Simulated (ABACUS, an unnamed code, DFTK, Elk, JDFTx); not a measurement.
Equation of state of HfC under PBE

```cif
data_structure
_symmetry_space_group_name_H-M 'Fm-3m'
_symmetry_Int_Tables_number 225
_cell_length_a 4.6500
_cell_length_b 4.6500
_cell_length_c 4.6500
_cell_angle_alpha 90.000
_cell_angle_beta 90.000
_cell_angle_gamma 90.000
_cell_volume 100.54
loop_
_atom_site_label
_atom_site_type_symbol
_atom_site_symmetry_multiplicity
_atom_site_Wyckoff_symbol
_atom_site_fract_x
_atom_site_fract_y
_atom_site_fract_z
_atom_site_occupancy
Hf1 Hf 4 b 0.50000 0.00000 0.00000 1
C1 C 4 a 0.00000 0.00000 0.00000 1
```

The cell was scaled at fixed shape and fractions and run with JDFTx, PseudoDojo-SR-PBE-0.5-standard, cutoff 1116 eV; PBE, k mesh 10 × 10 × 10 on the cell of 2 atoms, fermi-dirac occupations of 0.05 eV, no spin polarisation, no spin-orbit coupling. Energies are those that the program minimises, any entropy of the smearing included. For a metal such a mesh isn't converged to the digits shown.

```tsv
V (Å³/atom)	energy over the lowest row (meV/atom)
11.8140	39.49
12.0654	17.46
12.3167	?
12.5681	0.00
12.8194	2.91
13.0708	12.60
13.3222	28.43
```

**Question.** Fit the third-order Birch-Murnaghan form, give V0, B0 and B′, and predict the energy left open.

**Answer.** With y = (V0/V)^(2/3), E = E0 + (9 V0 B0/16) [(y - 1)³ B′ + (y - 1)² (6 - 4y)]. Least squares through the rows shown give V0 = 12.5922 Å³/atom, E0 = -0.03 meV, B0 = 236.8 GPa (1 eV/Å³ = 160.218 GPa) and B′ = 4.00, with a largest miss of 0.01 meV. At V = 12.3167 the form with these constants gives 4.59 meV; the run gave 4.59 meV an atom. Other set-ups at this level, from all their volumes (Å³/atom, GPa): ABACUS, PseudoDojo NC SR 0.4.1 PBE standard, plane waves: V0 12.592, B0 236.8; the unnamed code, unnamed-code PAW (earlier soft set): V0 12.581, B0 233.6; DFTK, PseudoDojo SR PBE 0.4.1 standard (PBE): V0 12.593, B0 236.7; Elk, all-electron APW+lo, large basis: V0 12.585, B0 233.3.

The fit describes a stiff solid whose equilibrium volume lies slightly above that of the listed cell. The stiffness is that expected of a group 4 carbide: Hf 5d and C 2p states form strong covalent bonds, and the valence electron count fills the bonding states while leaving the antibonding ones largely empty. Compression costs more than an equal expansion from the lowest row, partly through anharmonicity and partly because the minimum lies on the expanded side of that row. With B′ at 4.00 the curve is almost purely quadratic in Eulerian strain, so the close match at the omitted volume confirms a smooth interpolation, not the accuracy of the functional.

The three PseudoDojo set-ups nearly coincide in bulk modulus, whereas the all-electron and PAW values are slightly lower. This suggests that the potential matters more than the code, and agreement within that family is no independent check. Real HfC usually carries carbon vacancies, whose effect on volume and stiffness the ideal cell leaves out.

Wall time with 2 atoms in the input: PBE equation of state in the unnamed code, 12 s on one thread. Time covers all that its run computed. The hosts were shared with other jobs. The unnamed code was a development build.
